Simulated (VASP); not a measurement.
SiO2:

```xyz
9
Lattice="5.0605 0.0000 0.0000 -2.5303 4.3825 0.0000 0.0000 0.0000 5.5414" Properties=species:S:1:pos:R:3 pbc="T T T"
Si    2.5303    0.0000    0.0000
Si    1.2651    2.1913    3.6942
Si   -1.2651    2.1913    1.8471
O    -0.9468    3.4683    0.9236
O     0.0000    1.8284    2.7707
O     1.5835    0.9142    4.6178
O     3.4770    0.9142    0.9236
O     2.5303    2.5541    2.7707
O     0.9468    3.4683    4.6178
```

The cell comes from a database or a generator and needn't be the stable form of this composition.

* Program: VASP 6.6.1
* Task: relaxation of cell and atoms
* Functional: vdW-DF-cx
* Potentials or basis: VASP PAW PBE potentials, release 64 (Si, O)
* Cutoff: 600 eV
* k mesh: 5 × 5 × 4
* Occupations: fermi-dirac, width 0.05 eV
* Spin: no spin polarisation

At the start: pressure 3.6 GPa; volume 13.66 Å³/atom.

**Question.** How do energy, volume and symmetry change on relaxing?

**Answer.** Over 9 steps the energy falls by 3.4 meV/atom and the volume is 13.88 Å³/atom (+1.6 %); space group P6_422 (No. 181, to 0.05 Å).

The path:
```
step  energy change (eV)  largest force (eV/Å)  pressure (GPa)  volume (Å³)
   1              0.0000                0.2458            3.65       122.90
   2              0.0250                0.2084           -4.79       128.51
   3             -0.0297                0.0467           -0.12       125.24
   4             -0.0297                0.0505           -0.04       125.19
   5             -0.0302                0.0351           -0.02       125.08
   6             -0.0307                0.0120            0.03       124.92
   7             -0.0307                0.0028            0.05       124.86
   8             -0.0307                0.0044           -0.09       124.94
   9             -0.0307                0.0003           -0.02       124.90
```

Final structure:
```cif
data_structure
_symmetry_space_group_name_H-M 'P 1'
_symmetry_Int_Tables_number 1
_cell_length_a 5.0891
_cell_length_b 5.0891
_cell_length_c 5.5684
_cell_angle_alpha 90.000
_cell_angle_beta 90.000
_cell_angle_gamma 120.000
_cell_volume 124.90
loop_
_atom_site_label
_atom_site_type_symbol
_atom_site_fract_x
_atom_site_fract_y
_atom_site_fract_z
_atom_site_occupancy
Si1 Si 0.50000 0.00000 0.00000 1
Si2 Si 0.50000 0.50000 0.66667 1
Si3 Si 0.00000 0.50000 0.33333 1
O1 O 0.20729 0.79271 0.16667 1
O2 O 0.20729 0.41458 0.50000 1
O3 O 0.41458 0.20729 0.83333 1
O4 O 0.79271 0.20729 0.16667 1
O5 O 0.79271 0.58542 0.50000 1
O6 O 0.58542 0.79271 0.83333 1
```

Caveat: the PAW data sets were made with another functional, which shifts forces and pressure a little.

The vdW-DF-cx cell relaxation behind this (9 atoms in its input) took 13 min of wall time on one MPI rank of Intel Xeon Platinum 8488C (Sapphire Rapids). Launch command: `mpirun -np 1 vasp_std > vasp.out`. The host was shared with other jobs.
